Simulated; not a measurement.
## What a change of settings does to a run on HRh

Structure from Materials Project entry mp-24722 (possibly hypothetical), not relaxed further.

First run: DFT, LDA, PAW with the program's default frozen-core files, scalar-relativistic.

Command: `dft run input.yaml --threads 1 --pin off --max-ram 3072MiB --backend cpu --events-out ev --progress --plain --runs-dir out` The run took 16 s on 1 thread of Arm Neoverse V1 (shared host).

```yaml
crystal:
  lattice:
    - [0.0, 2.0124788818, 2.0124788818]
    - [2.0124788818, 0.0, 2.0124788818]
    - [2.0124788818, 2.0124788818, 0.0]
  atoms:
    - { symbol: H, position: [0.5, 0.5, 0.5] }
    - { symbol: Rh, position: [0.0, 0.0, 0.0], spin: -1.0 }
magnetization:
  spin_polarized: true
kpoints:
  mp_grid: { grid: [17, 17, 17] }
  band_path:
    path:
      - [0.0, 0.0, 0.0]
      - [0.5, 0.0, 0.5]
      - [0.625, 0.25, 0.625]
      - [0.375, 0.375, 0.75]
      - [0.0, 0.0, 0.0]
      - [0.5, 0.5, 0.5]
      - [0.5, 0.25, 0.75]
      - [0.5, 0.0, 0.5]
    npoints: 14
scf:
  occupations: { method: fermi_dirac, width: 0.03 }
hamiltonian:
  xc: lda
  pseudopotentials: { kind: paw }
output:
  forces: true
  stress: true
  eigenvalues: true
  efg: { contact_densities: true }
  populations: true
  bader: true
  dos: { projected: true, de: 0.2, e_range: [-14, 8] }
  write_density: true
  write_potential: true
  elf: true
  volumetric_format: npy
```

Result: converged; pressure -11.29 GPa; moment 0.00 μB; 12 SCF iterations.

The input is then changed:

```diff
@@ -24,6 +24,7 @@
 scf:
   occupations: { method: fermi_dirac, width: 0.03 }
+  eigensolver: { kind: davidson }
 hamiltonian:
-  xc: lda
+  xc: revpbe
   pseudopotentials: { kind: paw }
 output:
@@ -33,9 +34,5 @@
   efg: { contact_densities: true }
   populations: true
-  bader: true
-  dos: { projected: true, de: 0.2, e_range: [-14, 8] }
-  write_density: true
-  write_potential: true
-  elf: true
-  volumetric_format: npy
+basis:
+  precision: f64
```

(1) Predict the outcome of the changed run.

Answers

(1) It converged; pressure 5.60 GPa; moment -0.29 μB; 10 SCF iterations.
